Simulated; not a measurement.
# CdTe: strain energy, fitted

CdTe, P6_3mc, a = 4.584 Å, c = 7.519 Å. This isn't the usual stable structure of the compound. The program: PBEsol, PAW, 420 eV, Γ-centred 6×6×4 mesh on 4 atoms, Gaussian smearing 0.02 eV; no spin polarisation. Series: biaxial strain in the a-b plane, c and atoms relaxed; x is the strain in per cent. y is the free energy over the unstrained cell, V0 = 34.214 Å³/atom.

| x (%) | y (meV/atom) |
| --- | --- |
| -6.0 | ? |
| -4.0 | 25.83 |
| -2.0 | 6.32 |
| 0.0 | 0.00 |
| 2.0 | 6.05 |
| 4.0 | 23.39 |
| 6.0 | 50.62 |

Question: Fit y = c2 x² + c3 x³ to the other rows, turn c2 into a modulus, and predict the missing energy.

Answer: Least squares on the rows shown. y = 1.5337 x² − 0.020933 x³. In eV per unit strain² c2 is 15.34; M is the biaxial modulus (E = M V0 ε²): 15.34 × 160.2 / (34.214) = 72 GPa. At x = -6.0 the fit asked for gives 59.73 meV/atom. The run gave 59.09 meV/atom, so the fit is 0.64 meV/atom too high, 1.1 % of the span of the series, against an rms of 0.10 meV/atom on the fitted rows. The row lies outside the fitted range. With a term in x⁴ added, a fit to the same known rows predicts 58.85 meV/atom, so most of the miss is curvature that the known rows already hold.

Run times: 14 of the runs behind this (inputs of 4 atoms) took 12 to 65 s of wall time each (median 50 s), on one thread of Arm Neoverse V1. Of these: PBEsol single point, 12 s; PBEsol cell relaxation (6 runs), 51 to 65 s each. Each time covers all that its run computed. The hosts were shared, and the program was a development build.
